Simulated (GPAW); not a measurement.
# BN (Fmm2) in GPAW: equation of state with r2SCAN

Aim: the equation of state of BN with r2SCAN.

Program: GPAW 26.7.0. These are calculated values, not measurements. Logs are shortened: lines on timing, memory, paths and dates and some standing lists are left out, and cuts for length are marked. The log counts tension as positive stress, the text compression.

## Step 1: The structure

It takes space group Fmm2 (No. 42, orthorhombic). The conventional cell has a = 2.503 Å, b = 6.991 Å, c = 4.332 Å, α = 90.00°, β = 90.00°, γ = 90.00°. N (site symmetry mm2) is surrounded by 3 B at 1.44 Å. B (site symmetry mm2) has 3 N at 1.44 Å as nearest neighbours.

Measurements of this composition are mostly on another form, of space group No. 194.

## Step 2: Equation of state, r2SCAN

run.py reads:

```python
from ase import Atoms
from ase.eos import EquationOfState
from ase.io import Trajectory
from ase.units import GPa
from ase.parallel import parprint
from gpaw import GPAW, PW

atoms = Atoms(['N', 'B'],
              cell=[[0.0, 3.49531583, 2.16609124],
                    [1.2516321, 0.0, 2.16609124],
                    [1.2516321, 3.49531583, 0.0]],
              scaled_positions=[[0.66665134, 0.66665134, 0.33334866],
                                [0.00004865, 0.00004865, 0.99995135]],
              pbc=True)

traj = Trajectory('eos.traj', 'w')
volumes, energies = [], []
for x in [0.94, 0.96, 0.98, 1.0, 1.02, 1.04, 1.06]:
    a = atoms.copy()
    a.set_cell(atoms.cell * x**(1 / 3), scale_atoms=True)
    calc = GPAW(mode=PW(800),
                xc='MGGA_X_R2SCAN+MGGA_C_R2SCAN',
                kpts={'size': (10, 10, 10), 'gamma': True},
                occupations={'name': 'fermi-dirac', 'width': 0.05},
                nbands=11,
                convergence={'density': 1e-05, 'energy': 1e-05},
                maxiter=150,
                txt=f'eos-{x:.2f}.txt')
    a.calc = calc
    energies.append(a.get_potential_energy(force_consistent=True))
    volumes.append(a.get_volume())
    p = -a.get_stress()[:3].mean() / GPa
    calc.write(f'eos-{x:.2f}.gpw')
    traj.write(a)
    parprint(f'{x:.2f} {volumes[-1]:10.4f} A^3 {energies[-1]:14.6f} eV {p:9.3f} GPa', flush=True)

v0, e0, B = EquationOfState(volumes, energies, eos='birchmurnaghan').fit()
parprint(f'V0 = {v0:.4f} A^3, E0 = {e0:.6f} eV, B0 = {B / GPa:.2f} GPa')
```

Potentials or basis: GPAW PAW data sets (gpaw-data 1.2.1), pw.

Run with:

```
$ OMP_NUM_THREADS=1 mpirun -n 4 gpaw python run.py
```

The log of the run:

```text
__  _  _
 | _ |_)|_||  |
 |__||  | ||/\| - 26.7.0

Input parameters:
  mode=PW(ecut=800.0),
  convergence={'density': 1e-05, 'energy': 1e-05},
  kpts=MonkhorstPack(size=(10, 10, 10), gamma=True),
  maxiter=150,
  nbands=11,
  occupations=Occupations(name='fermi-dirac', width=0.05),
  xc=XC(name='MGGA_X_R2SCAN+MGGA_C_R2SCAN')

Diagonalizing LCAO Hamiltonian
Converting LCAO to pw mode

       N

       B

Atoms  # Å, Bohr magnetons
|   | symbol |        x |        y |        z |    initial magnetic moments |
|---|--------|----------|----------|----------|-----------------------------|
| 0 |      N | 1.226081 | 3.423963 | 2.829099 | ( 0.0000,  0.0000,  0.0000) |
| 1 |      B | 1.226081 | 3.423963 | 0.000206 | ( 0.0000,  0.0000,  0.0000) |

Unit cell  # Å
| periodic |        x |        y |        z |  lengths |    angles |
|----------|----------|----------|----------|----------|-----------|
|      yes | 0.000000 | 3.423963 | 2.121873 | 4.028134 | 80.289625 |
|      yes | 1.226081 | 0.000000 | 2.121873 | 2.450637 | 36.845822 |
|      yes | 1.226081 | 3.423963 | 0.000000 | 3.636866 | 62.864553 |

Number of symmetries: 4
Symmetry operations  # r_c * U_cc + t_c -> r_c
|   | kind |            matrix            |
|---|------|------------------------------|
| 0 |  σ   |  1, 0, 0,  1, 0,-1,  1,-1, 0 |
| 1 |  E   |  1, 0, 0,  0, 1, 0,  0, 0, 1 |
| 2 |  C2  |  0, 1,-1,  1, 0,-1,  0, 0,-1 |
| 3 |  σ   |  0, 1,-1,  0, 1, 0, -1, 1, 0 |

BZ-sampling:
  Number of BZ points: 1000
  Number of IBZ points: 171

  Monkhorst-Pack size: [10, 10, 10]
  Monkhorst-Pack shift: [0.05, 0.05, 0.05]

K-points  # in reciprocal-cell coordinates
|     |                                coordinates |     weight |
|-----|--------------------------------------------|------------|
|   0 | (  0.00000000,   0.00000000,   0.00000000) | 0.00100000 |
|   1 | (  0.00000000,   0.10000000,   0.10000000) | 0.00200000 |
|   2 | (  0.00000000,   0.20000000,   0.20000000) | 0.00200000 |
|   3 | (  0.00000000,   0.30000000,   0.30000000) | 0.00200000 |
|   4 | (  0.00000000,   0.40000000,   0.40000000) | 0.00200000 |
|   5 | (  0.00000000,   0.50000000,   0.50000000) | 0.00100000 |
|   6 | (  0.10000000,  -0.40000000,   0.50000000) | 0.00200000 |
|   7 | (  0.10000000,   0.00000000,   0.10000000) | 0.00200000 |
|   8 | (  0.10000000,   0.10000000,   0.00000000) | 0.00200000 |
|   9 | (  0.10000000,   0.10000000,   0.10000000) | 0.00800000 |
| ... |                                            |            |
| 170 | (  0.50000000,   0.50000000,   0.50000000) | 0.00400000 |

Plane wave coefficients: 929
Cutoff: 800.0 eV

Spin-components: 1 (collinear spins)
Bands:           11
Projectors:      10
Spin-degeneracy: 2
Datatype:        complex128

Parallelization:
  kpt:    4
  domain: 1
  band:   1

Density:
  Valence electrons: 8.0
  Components: 1
  Grid points: [27 27 27]
  Charge: 0.0  # |e|

Potential:
  Grid points: [27 27 27]

species:
  N:
    name:    Nitrogen
    Z:       7.0
    valence: 5
    core:    2
    charge:  0.0  # [|e|]
    compensation charges:
      type: gauss
      rc: 0.18  # [Å]
      lmax: 2
    cutoffs:
      filter: 1.11  # [Å]
      core: 0.96  # [Å]
    projectors
    | kind |    occ | energy [eV] | rcut [Å] |
    |------|--------|-------------|----------|
    |   2s |  2.000 |     -18.583 |    0.603 |
    |   2p |  3.000 |      -7.089 |    0.529 |
    |    s |        |       8.629 |    0.603 |
    |    p |        |      20.123 |    0.529 |
    |    d |        |       0.000 |    0.577 |

    Using partial waves for N as LCAO basis

  B:
    name:    Boron
    Z:       5.0
    valence: 3
    core:    2
    charge:  0.0  # [|e|]
    compensation charges:
      type: gauss
      rc: 0.20  # [Å]
      lmax: 2
    cutoffs:
      filter: 1.14  # [Å]
      core: 1.38  # [Å]
    projectors
    | kind |    occ | energy [eV] | rcut [Å] |
    |------|--------|-------------|----------|
    |   2s |  2.000 |      -9.443 |    0.635 |
    |   2p |  1.000 |      -3.606 |    0.635 |
    |    s |        |      17.768 |    0.635 |
    |    p |        |      23.605 |    0.635 |
    |    d |        |       0.000 |    0.635 |

    Using partial waves for B as LCAO basis

Reference energy: -2151.211071  # eV

eigensolver:
  PPCG
  Converge bands: occupied
  niter=2

density mixing:
  MSR1-Mixer
  Pratt-step length: 0.05
  Maximum mixing coefficient: 0.75
  Old densities: 10
  SVD Regularization: 0.005
  Good broyden scale: 1.0
  Trust region scale: 1.0
  Backstep threshold: 4.0
  History deletion threshold: 6.0
  Fourier metric: weight=20.0, sigma=0.015

occupation numbers:
  Fermi-Dirac:
    width: 0.0500  # eV

poisson solver:
  ecut: 6400.0  # eV

xc functional:
  name: MGGA_X_R2SCAN+MGGA_C_R2SCAN with 2 nearest neighbor stencil

convergence criteria:
[... 6 lines left out ...]
|iter     | |      energy | eigst |  dens |
|---------|-|-------------|-------|-------|
|iter:   1| |  -23.339058 | +0.48 |       |
|iter:   2| |  -20.371802 | -1.06 | -0.64 |
|iter:   3| |  -19.298857 | -0.76 | -0.68 |
|iter:   4| |  -19.268441 | -2.10 | -1.25 |
|iter:   5| |  -19.273863 | -2.90 | -1.59 |
|iter:   6| |  -19.274578 | -4.13 | -2.23 |
|iter:   7| |  -19.274596 | -5.51 | -3.24 |
|iter:   8| |  -19.274598c| -6.84 | -3.81 |
|iter:   9| |  -19.274598c| -7.70c| -4.81 |
|iter:  10| |  -19.274598c| -8.39c| -5.49c|

Converged in 10 steps
Energy contributions relative to reference atoms: (reference = -2151.211071)

Energy contributions:
  Kinetic:          21.498600
  Coulomb:         -20.344879
  Zero:              0.066577
  External:          0.000000
  Xc:              -20.494895
  Entropy:          -0.000000
  Spinorbit:         0.000000
  ----------------------------
  Free energy:     -19.274598
  Extrapolated:    -19.274598

dipole moment: (0.000000, 0.000000, -5.610230)  # |e|*Ang

Fermi level: 5.343
Eigenvalues  # (at kpt = [0.000, 0.000, 0.000])
| band index |      eig [eV] | occ [0-2] |
|------------|---------------|-----------|
|          0 |       -15.356 |     2.000 |
|          1 |        -0.952 |     2.000 |
|          2 |         2.524 |     2.000 |
|          3 |         2.535 |     2.000 |
|          4 |         9.199 |     0.000 |
|          5 |        16.749 |     0.000 |
|          6 |        16.825 |     0.000 |
|          7 |        18.936 |     0.000 |
|          8 |        20.510 |     0.000 |
|          9 |        32.140 |     0.000 |
|         10 |        33.190 |     0.000 |

Gap: 4.424 eV
Transition (v -> c):
  (s=0, k=158, n=3, [0.50, 0.40, -0.20]) -> (s=0, k=5, n=4, [0.00, 0.50, 0.50])
Direct/indirect transitions are different
Direct gap: 5.580 eV
Transition at: (s=0, k=3, n=3, [0.00, 0.30, 0.30])

Stress tensor  # eV/Ang^3
|         x |        y |         z |
|-----------|----------|-----------|
| -0.141005 | 0.000000 | -0.000000 |
|  0.000000 | 0.002959 |  0.000000 |
| -0.000000 | 0.000000 | -0.140351 |

# Writing to eos-0.94.gpw (mode='')
```

Wall time 6.8 min (4 MPI ranks of Arm Neoverse V2, shared host); peak memory 0.37 GiB.

Results:

| Property | Result |
| --- | --- |
| Equilibrium volume | 9.45 Å³/atom (rough: see the caveat) |
| Bulk modulus at fixed shape and positions | 239 GPa (rough) |

Energy against volume, from the lowest point:
```
volume (Å³/atom)  energy (meV/atom)
           8.908              26.02
           9.097              10.82
           9.287               2.36
           9.476               0.00
           9.666               3.69
           9.855              12.00
          10.045              24.98
```

Caveat: the cell was scaled at fixed shape and fractional positions, which overstates the stiffness of a crystal with free parameters, most of all of layers and chains; the PAW data sets were made with another functional, which shifts forces and pressure a little; the program warned that so skewed a cell can give wrong results.
